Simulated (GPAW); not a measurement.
TiAl3:

```
Ti Al
1.0
     2.83968    0.00000    0.00000
     0.00000    4.68126    0.00000
     0.00000    0.00000    4.90074
Ti Al
1 3
Direct
  0.00000 0.50000 0.16592
  0.00000 0.00000 0.83590
  0.50000 0.00000 0.33091
  0.50000 0.50000 0.66727
```

The cell comes from a database or a generator and needn't be the stable form of this composition.

| Property | Result |
| --- | --- |
| Program | GPAW 26.7.0 |
| Task | relaxation of cell and atoms |
| Functional | PBEsol |
| Dispersion | D3 |
| Potentials or basis | PAW data sets generated in the run's folder for this functional |
| Cutoff | 600 eV |
| Basis | pw |
| k mesh | 7 × 4 × 4 |
| Occupations | fermi-dirac, width 0.05 eV |
| Spin | no spin polarisation |

At the start: pressure -5.0 GPa; volume 16.29 Å³/atom.

Task: Where does the relaxation end?

Result: Over 10 steps the energy falls by 13.6 meV/atom and the volume is 15.47 Å³/atom (-5.0 %); space group Pmm2 (No. 25, to 0.05 Å).

Step by step:
| step | energy change (eV) | largest force (eV/Å) | pressure (GPa) | volume (Å³) |
| --- | --- | --- | --- | --- |
| 1 | 0.0000 | 0.0524 | -4.96 | 65.15 |
| 2 | -0.0106 | 0.0421 | -4.47 | 64.80 |
| 3 | -0.0514 | 0.0653 | 0.46 | 61.74 |
| 4 | -0.0522 | 0.0494 | 0.12 | 61.92 |
| 5 | -0.0529 | 0.0287 | -0.07 | 62.02 |
| 6 | -0.0538 | 0.0341 | -0.18 | 62.07 |
| 7 | -0.0540 | 0.0488 | -0.07 | 62.01 |
| 8 | -0.0541 | 0.0464 | 0.07 | 61.93 |
| 9 | -0.0542 | 0.0342 | 0.14 | 61.89 |
| 10 | -0.0543 | 0.0160 | 0.14 | 61.89 |

Final structure:
```
Ti Al
1.0
     2.82169    0.00000    0.00000
     0.00000    4.54751    0.00000
     0.00000    0.00000    4.82346
Ti Al
1 3
Direct
  0.00000 0.50000 0.16590
  0.00000 0.00000 0.83544
  0.50000 0.00000 0.33006
  0.50000 0.50000 0.66861
```

Caveat: the real-space grid changes only in steps as the cell moves; pairwise dispersion overbinds metals, which lowers pressure and volume.

Cost: the PBEsol+D3 cell relaxation behind this (4 atoms in its input) took 4.7 min on one thread of Arm Neoverse V1. The host was shared with other jobs, which can slow a run.
